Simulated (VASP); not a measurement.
Write the native input for VASP 6.6.1 that does the following.

| Quantity | Value |
| --- | --- |
| Task | single point |
| Functional | PBE |
| Dispersion | D3(BJ) |
| Potentials or basis | VASP PAW PBE potentials, release 64 (H, Br) |
| Cutoff | 520 eV |
| k mesh | 6 × 6 × 4 |
| Occupations | gaussian, width 0.05 eV |
| Spin | no spin polarisation |
| Dipole correction | no |
| Further INCAR settings | ALGO = Normal; EDIFF = 1e-06; NBANDS = 16 |

The structure of HBr lies in POSCAR:

```
HBr
1.0
    3.0600000000     -2.7200000000      0.0000000000
    3.0600000000      2.7200000000      0.0000000000
    0.0000000000      0.0000000000      5.6140000000
H Br
2 2
Direct
    0.9239681751      0.0925410238      0.8299986015
    0.0739681751      0.9425410238      0.3299986015
    0.7500000000      0.2500000000      0.0000000000
    0.2500000000      0.7500000000      0.5000000000
```

The cell isn't the ideal one: all H atoms moved +0.087 Å, as atom 1 along Cartesian [1 1 1].

One way to write it, as run:

INCAR

```
PREC = Accurate
ENCUT = 520
EDIFF = 1E-6
ISMEAR = 0
SIGMA = 0.05
LREAL = F
LASPH = T
NELM = 100
ALGO = Normal
ISIF = 2
LWAVE = F
LCHARG = F
GGA = PE
IVDW = 12
NBANDS = 16
```

KPOINTS

```
Automatic mesh
0
Gamma
  6 6 4
```

Potentials or basis: VASP PAW PBE potentials, release 64 (H, Br).

Command:

```bash
$ cat potpaw_PBE.64/H/POTCAR potpaw_PBE.64/Br/POTCAR > POTCAR
$ mpirun -np 1 vasp_std > vasp.out
```

Results of the run:

```json
{
  "Pressure": "4.4 GPa",
  "Largest force": "4.173 eV/Å",
  "Band gap on the k mesh": "4.87 eV, direct",
  "Dispersion energy per atom": "-0.106 eV"
}
```

Caveat: forces of over 1 eV/Å show positions far from the minimum, so gaps and moduli don't describe the material at rest.

It took 35 s on 1 thread of Intel(R) Xeon(R) 6975P-C (Granite Rapids) (shared host), peak memory 0.25 GiB.
